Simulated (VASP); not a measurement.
# TiRh (Pm-3m) in VASP: notebook, part 3 of 7

VASP 6.6.1. The steps go on from the part before.

## (29) Equation of state, LDA, 15.57 Å³/atom

The input, INCAR:

```
PREC = Accurate ; ENCUT = 520
EDIFF = 1E-6 ; ISMEAR = -1
SIGMA = 0.15 ; LREAL = False
LASPH = True ; NELM = 100
ALGO = Normal ; ISIF = 2
LWAVE = False ; LCHARG = False
ADDGRID = False
```

The input, KPOINTS:

```
regular mesh
0
Gamma
  3 3 3
```

The input, POSCAR:

```
TiRh
1.0
    3.1460475902      0.0000000000      0.0000000000
    0.0000000000      3.1460475902      0.0000000000
    0.0000000000      0.0000000000      3.1460475902
Rh Ti
1 1
Direct
    0.0000000000      0.0000000000      0.0000000000
    0.5000000000      0.5000000000      0.5000000000
```

Started as:

```sh
> cat potpaw_LDA.64/Rh_pv/POTCAR potpaw_LDA.64/Ti_sv/POTCAR > POTCAR
> mpirun -np 1 vasp_std > vasp.out
```

Wall time 3.2 s (1 thread of Intel Xeon 6975P-C (Granite Rapids), shared host); peak memory 0.11 GiB.

These settings aren't checked as converged: the numbers below hold their error.

Results:

```
Free energy            : -18.9098 eV
Pressure               : -18.8 GPa
Band gap on the k mesh : none (metal or under the smearing width)
```

Caveat: the k mesh is coarse (spacing up to 0.67 Å⁻¹), so the values aren't converged.

## (30) Equation of state, LDA, 14.66 Å³/atom

INCAR: that of step 29 with these lines changed.

```diff
@@ -1,2 +1,2 @@
-PREC = Accurate ; ENCUT = 520
+PREC = Accurate ; ENCUT = 340
 EDIFF = 1E-6 ; ISMEAR = -1
```

The input, KPOINTS:

```
regular mesh
0
Gamma
  4 4 4
```

The input, POSCAR:

```
TiRh
1.0
    3.0837331616      0.0000000000      0.0000000000
    0.0000000000      3.0837331616      0.0000000000
    0.0000000000      0.0000000000      3.0837331616
Rh Ti
1 1
Direct
    0.0000000000      0.0000000000      0.0000000000
    0.5000000000      0.5000000000      0.5000000000
```

Potentials or basis: VASP PAW LDA potentials, release 64 (Rh_pv, Ti_sv).

Started as:

```sh
> cat potpaw_LDA.64/Rh_pv/POTCAR potpaw_LDA.64/Ti_sv/POTCAR > POTCAR
> mpirun -np 1 vasp_std > vasp.out
```

Run time: 3.8 s. Hardware: 1 thread of Intel Xeon 6975P-C (Granite Rapids), shared host; peak memory 0.1 GiB.

These settings aren't checked as converged: the numbers below hold their error.

What came out:

| Quantity | Value |
| --- | --- |
| Free energy | -18.7028 eV |
| Pressure | -7.3 GPa |
| Band gap on the k mesh | none (metal or under the smearing width) |

Caveat: the k mesh is coarse (spacing up to 0.51 Å⁻¹), so the values aren't converged; the cutoff is under 1.25 times the usual one of these potentials, so pressure, stress and relaxed cells hold a basis-set (Pulay) error.

## (31) Equation of state, LDA, 15.57 Å³/atom

INCAR is that of step 30.

KPOINTS is that of step 30.

The input, POSCAR:

```
TiRh
1.0
    3.1460475902      0.0000000000      0.0000000000
    0.0000000000      3.1460475902      0.0000000000
    0.0000000000      0.0000000000      3.1460475902
Rh Ti
1 1
Direct
    0.0000000000      0.0000000000      0.0000000000
    0.5000000000      0.5000000000      0.5000000000
```

Started as:

```sh
> cat potpaw_LDA.64/Rh_pv/POTCAR potpaw_LDA.64/Ti_sv/POTCAR > POTCAR
> mpirun -np 1 vasp_std > vasp.out
```

It took 3.6 s on 1 thread of Intel Xeon 6975P-C (Granite Rapids), shared host; peak memory 0.11 GiB.

The run converged, but some of its settings lie outside the range that counts as converged, so its numbers aren't taken as properties of the crystal.

What came out:

- Free energy: -18.5780 eV
- Pressure: -17.3 GPa
- Band gap on the k mesh: none (metal or under the smearing width)

Caveat: the k mesh is coarse (spacing up to 0.50 Å⁻¹), so the values aren't converged; the cutoff is under 1.25 times the usual one of these potentials, so pressure, stress and relaxed cells hold a basis-set (Pulay) error.

## (32) Equation of state, LDA, 14.66 Å³/atom

INCAR: that of step 31 with these lines changed.

```diff
@@ -1,2 +1,2 @@
-PREC = Accurate ; ENCUT = 340
+PREC = Accurate ; ENCUT = 650
 EDIFF = 1E-6 ; ISMEAR = -1
```

The input, KPOINTS:

```
regular mesh
0
Gamma
  3 3 3
```

The input, POSCAR:

```
TiRh
1.0
    3.0837331616      0.0000000000      0.0000000000
    0.0000000000      3.0837331616      0.0000000000
    0.0000000000      0.0000000000      3.0837331616
Rh Ti
1 1
Direct
    0.0000000000      0.0000000000      0.0000000000
    0.5000000000      0.5000000000      0.5000000000
```

Started as:

```sh
> cat potpaw_LDA.64/Rh_pv/POTCAR potpaw_LDA.64/Ti_sv/POTCAR > POTCAR
> mpirun -np 1 vasp_std > vasp.out
```

Run time: 4.3 s. Hardware: 1 thread of Intel Xeon 6975P-C (Granite Rapids), shared host; peak memory 0.12 GiB.

The run converged, but some of its settings lie outside the range that counts as converged, so its numbers aren't taken as properties of the crystal.

Results:

- Free energy: -19.0702 eV
- Pressure: -9.3 GPa
- Band gap on the k mesh: none (metal or under the smearing width)

Caveat: the k mesh is coarse (spacing up to 0.68 Å⁻¹), so the values aren't converged.

## (33) Equation of state, LDA, 15.57 Å³/atom

INCAR is that of step 32.

KPOINTS is that of step 32.

The input, POSCAR:

```
TiRh
1.0
    3.1460475902      0.0000000000      0.0000000000
    0.0000000000      3.1460475902      0.0000000000
    0.0000000000      0.0000000000      3.1460475902
Rh Ti
1 1
Direct
    0.0000000000      0.0000000000      0.0000000000
    0.5000000000      0.5000000000      0.5000000000
```

Potentials or basis: VASP PAW LDA potentials, release 64 (Rh_pv, Ti_sv).

Started as:

```sh
> cat potpaw_LDA.64/Rh_pv/POTCAR potpaw_LDA.64/Ti_sv/POTCAR > POTCAR
> mpirun -np 1 vasp_std > vasp.out
```

Run time: 4.2 s. Hardware: 1 thread of Intel Xeon 6975P-C (Granite Rapids), shared host; peak memory 0.13 GiB.

These settings aren't checked as converged: the numbers below hold their error.

What came out:

* Free energy: -18.9092 eV
* Pressure: -18.9 GPa
* Band gap on the k mesh: none (metal or under the smearing width)

Caveat: the k mesh is coarse (spacing up to 0.67 Å⁻¹), so the values aren't converged.

## (34) Equation of state, LDA, 14.66 Å³/atom

INCAR: that of step 33 with these lines changed.

```diff
@@ -1,2 +1,2 @@
-PREC = Accurate ; ENCUT = 650
+PREC = Accurate ; ENCUT = 460
 EDIFF = 1E-6 ; ISMEAR = -1
```

The input, KPOINTS:

```
regular mesh
0
Gamma
  4 4 4
```

The input, POSCAR:

```
TiRh
1.0
    3.0837331616      0.0000000000      0.0000000000
    0.0000000000      3.0837331616      0.0000000000
    0.0000000000      0.0000000000      3.0837331616
Rh Ti
1 1
Direct
    0.0000000000      0.0000000000      0.0000000000
    0.5000000000      0.5000000000      0.5000000000
```

Started as:

```sh
> cat potpaw_LDA.64/Rh_pv/POTCAR potpaw_LDA.64/Ti_sv/POTCAR > POTCAR
> mpirun -np 1 vasp_std > vasp.out
```

Run time: 4.2 s. Hardware: 1 thread of Intel Xeon 6975P-C (Granite Rapids), shared host; peak memory 0.12 GiB.

These settings aren't checked as converged: the numbers below hold their error.

Results:

* Free energy: -18.7169 eV
* Pressure: -6.3 GPa
* Band gap on the k mesh: none (metal or under the smearing width)

Caveat: the k mesh is coarse (spacing up to 0.51 Å⁻¹), so the values aren't converged.

## (35) Equation of state, LDA, 15.57 Å³/atom

INCAR is that of step 34.

KPOINTS is that of step 34.

The input, POSCAR:

```
TiRh
1.0
    3.1460475902      0.0000000000      0.0000000000
    0.0000000000      3.1460475902      0.0000000000
    0.0000000000      0.0000000000      3.1460475902
Rh Ti
1 1
Direct
    0.0000000000      0.0000000000      0.0000000000
    0.5000000000      0.5000000000      0.5000000000
```

Started as:

```sh
> cat potpaw_LDA.64/Rh_pv/POTCAR potpaw_LDA.64/Ti_sv/POTCAR > POTCAR
> mpirun -np 1 vasp_std > vasp.out
```

Run time: 4 s. Hardware: 1 thread of Intel Xeon 6975P-C (Granite Rapids), shared host; peak memory 0.11 GiB.

These settings aren't checked as converged: the numbers below hold their error.

What came out:

| Property | Result |
| --- | --- |
| Free energy | -18.5891 eV |
| Pressure | -16.3 GPa |
| Band gap on the k mesh | none (metal or under the smearing width) |

Caveat: the k mesh is coarse (spacing up to 0.50 Å⁻¹), so the values aren't converged.

## (36) Equation of state, LDA, 14.66 Å³/atom

INCAR: that of step 35 with these lines changed.

```diff
@@ -2,3 +2,3 @@
 EDIFF = 1E-6 ; ISMEAR = -1
-SIGMA = 0.15 ; LREAL = False
+SIGMA = 0.4 ; LREAL = False
 LASPH = True ; NELM = 100
```

KPOINTS is that of step 35.

The input, POSCAR:

```
TiRh
1.0
    3.0837331616      0.0000000000      0.0000000000
    0.0000000000      3.0837331616      0.0000000000
    0.0000000000      0.0000000000      3.0837331616
Rh Ti
1 1
Direct
    0.0000000000      0.0000000000      0.0000000000
    0.5000000000      0.5000000000      0.5000000000
```

Potentials or basis: VASP PAW LDA potentials, release 64 (Rh_pv, Ti_sv).

Started as:

```sh
> cat potpaw_LDA.64/Rh_pv/POTCAR potpaw_LDA.64/Ti_sv/POTCAR > POTCAR
> mpirun -np 1 vasp_std > vasp.out
```

It took 5.7 s on 1 thread of Intel Xeon 6975P-C (Granite Rapids), shared host; peak memory 0.12 GiB.

The run converged, but some of its settings lie outside the range that counts as converged, so its numbers aren't taken as properties of the crystal.

Results:

| Item | Value |
| --- | --- |
| Free energy | -19.2065 eV |
| Pressure | -4.2 GPa |
| Band gap on the k mesh | none (metal or under the smearing width) |

Caveat: the k mesh is coarse (spacing up to 0.51 Å⁻¹), so the values aren't converged.

## (37) Equation of state, LDA, 15.57 Å³/atom

INCAR is that of step 36.

KPOINTS is that of step 36.

The input, POSCAR:

```
TiRh
1.0
    3.1460475902      0.0000000000      0.0000000000
    0.0000000000      3.1460475902      0.0000000000
    0.0000000000      0.0000000000      3.1460475902
Rh Ti
1 1
Direct
    0.0000000000      0.0000000000      0.0000000000
    0.5000000000      0.5000000000      0.5000000000
```

Started as:

```sh
> cat potpaw_LDA.64/Rh_pv/POTCAR potpaw_LDA.64/Ti_sv/POTCAR > POTCAR
> mpirun -np 1 vasp_std > vasp.out
```

It took 4.2 s on 1 thread of Intel Xeon 6975P-C (Granite Rapids), shared host; peak memory 0.11 GiB.

These settings aren't checked as converged: the numbers below hold their error.

What came out:

- Free energy: -19.1024 eV
- Pressure: -14.0 GPa
- Band gap on the k mesh: none (metal or under the smearing width)

Caveat: the k mesh is coarse (spacing up to 0.50 Å⁻¹), so the values aren't converged.

## (38) Equation of state, LDA, 14.66 Å³/atom

INCAR: that of step 37 with these lines changed.

```diff
@@ -2,3 +2,3 @@
 EDIFF = 1E-6 ; ISMEAR = -1
-SIGMA = 0.4 ; LREAL = False
+SIGMA = 0.2 ; LREAL = False
 LASPH = True ; NELM = 100
```

KPOINTS is that of step 37.

The input, POSCAR:

```
TiRh
1.0
    3.0837331616      0.0000000000      0.0000000000
    0.0000000000      3.0837331616      0.0000000000
    0.0000000000      0.0000000000      3.0837331616
Rh Ti
1 1
Direct
    0.0000000000      0.0000000000      0.0000000000
    0.5000000000      0.5000000000      0.5000000000
```

Started as:

```sh
> cat potpaw_LDA.64/Rh_pv/POTCAR potpaw_LDA.64/Ti_sv/POTCAR > POTCAR
> mpirun -np 1 vasp_std > vasp.out
```

Wall time 4.1 s (1 thread of Intel Xeon 6975P-C (Granite Rapids), shared host); peak memory 0.11 GiB.

These settings aren't checked as converged: the numbers below hold their error.

Results:

```
Free energy            : -18.7853 eV
Pressure               : -6.1 GPa
Band gap on the k mesh : none (metal or under the smearing width)
```

Caveat: the k mesh is coarse (spacing up to 0.51 Å⁻¹), so the values aren't converged.

## (39) Equation of state, LDA, 15.57 Å³/atom

INCAR is that of step 38.

KPOINTS is that of step 38.

The input, POSCAR:

```
TiRh
1.0
    3.1460475902      0.0000000000      0.0000000000
    0.0000000000      3.1460475902      0.0000000000
    0.0000000000      0.0000000000      3.1460475902
Rh Ti
1 1
Direct
    0.0000000000      0.0000000000      0.0000000000
    0.5000000000      0.5000000000      0.5000000000
```

Potentials or basis: VASP PAW LDA potentials, release 64 (Rh_pv, Ti_sv).

Started as:

```sh
> cat potpaw_LDA.64/Rh_pv/POTCAR potpaw_LDA.64/Ti_sv/POTCAR > POTCAR
> mpirun -np 1 vasp_std > vasp.out
```

It took 4.1 s on 1 thread of Intel Xeon 6975P-C (Granite Rapids), shared host; peak memory 0.12 GiB.

These settings aren't checked as converged: the numbers below hold their error.

Results:

```yaml
Free_energy: -18.6591 eV
Pressure: -16.1 GPa
Band_gap_on_the_k_mesh: none (metal or under the smearing width)
```

Caveat: the k mesh is coarse (spacing up to 0.50 Å⁻¹), so the values aren't converged.

## (40) Equation of state, LDA, 14.66 Å³/atom

INCAR: that of step 39 with these lines changed.

```diff
@@ -2,3 +2,3 @@
 EDIFF = 1E-6 ; ISMEAR = -1
-SIGMA = 0.2 ; LREAL = False
+SIGMA = 0.1 ; LREAL = False
 LASPH = True ; NELM = 100
```

KPOINTS is that of step 39.

The input, POSCAR:

```
TiRh
1.0
    3.0837331616      0.0000000000      0.0000000000
    0.0000000000      3.0837331616      0.0000000000
    0.0000000000      0.0000000000      3.0837331616
Rh Ti
1 1
Direct
    0.0000000000      0.0000000000      0.0000000000
    0.5000000000      0.5000000000      0.5000000000
```

Started as:

```sh
> cat potpaw_LDA.64/Rh_pv/POTCAR potpaw_LDA.64/Ti_sv/POTCAR > POTCAR
> mpirun -np 1 vasp_std > vasp.out
```

It took 4.6 s on 1 thread of Intel Xeon 6975P-C (Granite Rapids), shared host; peak memory 0.12 GiB.

These settings aren't checked as converged: the numbers below hold their error.

Results:

```yaml
Free_energy: -18.6618 eV
Pressure: -6.2 GPa
Band_gap_on_the_k_mesh: none (metal or under the smearing width)
```

Caveat: the k mesh is coarse (spacing up to 0.51 Å⁻¹), so the values aren't converged.

## (41) Equation of state, LDA, 15.57 Å³/atom

INCAR is that of step 40.

KPOINTS is that of step 40.

The input, POSCAR:

```
TiRh
1.0
    3.1460475902      0.0000000000      0.0000000000
    0.0000000000      3.1460475902      0.0000000000
    0.0000000000      0.0000000000      3.1460475902
Rh Ti
1 1
Direct
    0.0000000000      0.0000000000      0.0000000000
    0.5000000000      0.5000000000      0.5000000000
```

Started as:

```sh
> cat potpaw_LDA.64/Rh_pv/POTCAR potpaw_LDA.64/Ti_sv/POTCAR > POTCAR
> mpirun -np 1 vasp_std > vasp.out
```

Wall time 4.4 s (1 thread of Intel Xeon 6975P-C (Granite Rapids), shared host); peak memory 0.11 GiB.

The run converged, but some of its settings lie outside the range that counts as converged, so its numbers aren't taken as properties of the crystal.

Results:

```yaml
Free_energy: -18.5338 eV
Pressure: -16.2 GPa
Band_gap_on_the_k_mesh: none (metal or under the smearing width)
```

Caveat: the k mesh is coarse (spacing up to 0.50 Å⁻¹), so the values aren't converged.

## (42) Equation of state, LDA, 14.66 Å³/atom

INCAR: that of step 41 with these lines changed.

```diff
@@ -2,3 +2,3 @@
 EDIFF = 1E-6 ; ISMEAR = -1
-SIGMA = 0.1 ; LREAL = False
+SIGMA = 0.05 ; LREAL = False
 LASPH = True ; NELM = 100
```

KPOINTS is that of step 41.

The input, POSCAR:

```
TiRh
1.0
    3.0837331616      0.0000000000      0.0000000000
    0.0000000000      3.0837331616      0.0000000000
    0.0000000000      0.0000000000      3.0837331616
Rh Ti
1 1
Direct
    0.0000000000      0.0000000000      0.0000000000
    0.5000000000      0.5000000000      0.5000000000
```

Potentials or basis: VASP PAW LDA potentials, release 64 (Rh_pv, Ti_sv).

Started as:

```sh
> cat potpaw_LDA.64/Rh_pv/POTCAR potpaw_LDA.64/Ti_sv/POTCAR > POTCAR
> mpirun -np 1 vasp_std > vasp.out
```

Wall time 4.3 s (1 thread of Intel Xeon 6975P-C (Granite Rapids), shared host); peak memory 0.12 GiB.

The run converged, but some of its settings lie outside the range that counts as converged, so its numbers aren't taken as properties of the crystal.

Results:

```yaml
Free_energy: -18.6192 eV
Pressure: -6.3 GPa
Band_gap_on_the_k_mesh: none (metal or under the smearing width)
```

Caveat: the k mesh is coarse (spacing up to 0.51 Å⁻¹), so the values aren't converged.

## (43) Equation of state, LDA, 15.57 Å³/atom

INCAR is that of step 42.

KPOINTS is that of step 42.

The input, POSCAR:

```
TiRh
1.0
    3.1460475902      0.0000000000      0.0000000000
    0.0000000000      3.1460475902      0.0000000000
    0.0000000000      0.0000000000      3.1460475902
Rh Ti
1 1
Direct
    0.0000000000      0.0000000000      0.0000000000
    0.5000000000      0.5000000000      0.5000000000
```

Started as:

```sh
> cat potpaw_LDA.64/Rh_pv/POTCAR potpaw_LDA.64/Ti_sv/POTCAR > POTCAR
> mpirun -np 1 vasp_std > vasp.out
```

Run time: 4 s. Hardware: 1 thread of Intel Xeon 6975P-C (Granite Rapids), shared host; peak memory 0.12 GiB.

These settings aren't checked as converged: the numbers below hold their error.

Results:

```yaml
Free_energy: -18.4920 eV
Pressure: -16.2 GPa
Band_gap_on_the_k_mesh: none (metal or under the smearing width)
```

Caveat: the k mesh is coarse (spacing up to 0.50 Å⁻¹), so the values aren't converged.

## (44) Equation of state, LDA, 14.66 Å³/atom

INCAR: that of step 43 with these lines changed.

```diff
@@ -2,3 +2,3 @@
 EDIFF = 1E-6 ; ISMEAR = -1
-SIGMA = 0.05 ; LREAL = False
+SIGMA = 0.02 ; LREAL = False
 LASPH = True ; NELM = 100
```

KPOINTS is that of step 43.

The input, POSCAR:

```
TiRh
1.0
    3.0837331616      0.0000000000      0.0000000000
    0.0000000000      3.0837331616      0.0000000000
    0.0000000000      0.0000000000      3.0837331616
Rh Ti
1 1
Direct
    0.0000000000      0.0000000000      0.0000000000
    0.5000000000      0.5000000000      0.5000000000
```

Started as:

```sh
> cat potpaw_LDA.64/Rh_pv/POTCAR potpaw_LDA.64/Ti_sv/POTCAR > POTCAR
> mpirun -np 1 vasp_std > vasp.out
```

Run time: 5 s. Hardware: 1 thread of Intel Xeon 6975P-C (Granite Rapids), shared host; peak memory 0.11 GiB.

The run converged, but some of its settings lie outside the range that counts as converged, so its numbers aren't taken as properties of the crystal.

Results:

```
Free energy            : -18.5993 eV
Pressure               : -6.2 GPa
Band gap on the k mesh : none (metal or under the smearing width)
```

Caveat: the k mesh is coarse (spacing up to 0.51 Å⁻¹), so the values aren't converged.

## (45) Equation of state, LDA, 15.57 Å³/atom

INCAR is that of step 44.

KPOINTS is that of step 44.

The input, POSCAR:

```
TiRh
1.0
    3.1460475902      0.0000000000      0.0000000000
    0.0000000000      3.1460475902      0.0000000000
    0.0000000000      0.0000000000      3.1460475902
Rh Ti
1 1
Direct
    0.0000000000      0.0000000000      0.0000000000
    0.5000000000      0.5000000000      0.5000000000
```

Potentials or basis: VASP PAW LDA potentials, release 64 (Rh_pv, Ti_sv).

Started as:

```sh
> cat potpaw_LDA.64/Rh_pv/POTCAR potpaw_LDA.64/Ti_sv/POTCAR > POTCAR
> mpirun -np 1 vasp_std > vasp.out
```

It took 4.3 s on 1 thread of Intel Xeon 6975P-C (Granite Rapids), shared host; peak memory 0.11 GiB.

These settings aren't checked as converged: the numbers below hold their error.

Results:

| Property | Result |
| --- | --- |
| Free energy | -18.4730 eV |
| Pressure | -16.0 GPa |
| Band gap on the k mesh | none (metal or under the smearing width) |

Caveat: the k mesh is coarse (spacing up to 0.50 Å⁻¹), so the values aren't converged.

## (46) Equation of state, LDA, 14.66 Å³/atom

The input, INCAR:

```
PREC = Low ; ENCUT = 460
EDIFF = 1E-6 ; ISMEAR = -1
SIGMA = 0.15 ; LREAL = False
LASPH = True ; NELM = 100
ALGO = Normal ; ISIF = 2
LWAVE = False ; LCHARG = False
ADDGRID = False
```

KPOINTS is that of step 45.

The input, POSCAR:

```
TiRh
1.0
    3.0837331616      0.0000000000      0.0000000000
    0.0000000000      3.0837331616      0.0000000000
    0.0000000000      0.0000000000      3.0837331616
Rh Ti
1 1
Direct
    0.0000000000      0.0000000000      0.0000000000
    0.5000000000      0.5000000000      0.5000000000
```

Started as:

```sh
> cat potpaw_LDA.64/Rh_pv/POTCAR potpaw_LDA.64/Ti_sv/POTCAR > POTCAR
> mpirun -np 1 vasp_std > vasp.out
```

It took 3.6 s on 1 thread of Intel Xeon 6975P-C (Granite Rapids), shared host; peak memory 0.09 GiB.

The run converged, but some of its settings lie outside the range that counts as converged, so its numbers aren't taken as properties of the crystal.

What came out:

| Item | Value |
| --- | --- |
| Free energy | -18.7209 eV |
| Pressure | -6.2 GPa |
| Band gap on the k mesh | none (metal or under the smearing width) |

Caveat: the k mesh is coarse (spacing up to 0.51 Å⁻¹), so the values aren't converged.

## (47) Equation of state, LDA, 15.57 Å³/atom

INCAR is that of step 46.

KPOINTS is that of step 46.

The input, POSCAR:

```
TiRh
1.0
    3.1460475902      0.0000000000      0.0000000000
    0.0000000000      3.1460475902      0.0000000000
    0.0000000000      0.0000000000      3.1460475902
Rh Ti
1 1
Direct
    0.0000000000      0.0000000000      0.0000000000
    0.5000000000      0.5000000000      0.5000000000
```

Started as:

```sh
> cat potpaw_LDA.64/Rh_pv/POTCAR potpaw_LDA.64/Ti_sv/POTCAR > POTCAR
> mpirun -np 1 vasp_std > vasp.out
```

Run time: 3.9 s. Hardware: 1 thread of Intel Xeon 6975P-C (Granite Rapids), shared host; peak memory 0.1 GiB.

The run converged, but some of its settings lie outside the range that counts as converged, so its numbers aren't taken as properties of the crystal.

What came out:

```yaml
Free_energy: -18.5901 eV
Pressure: -16.3 GPa
Band_gap_on_the_k_mesh: none (metal or under the smearing width)
```

Caveat: the k mesh is coarse (spacing up to 0.50 Å⁻¹), so the values aren't converged.

(Part 3 of 7 ends here.)
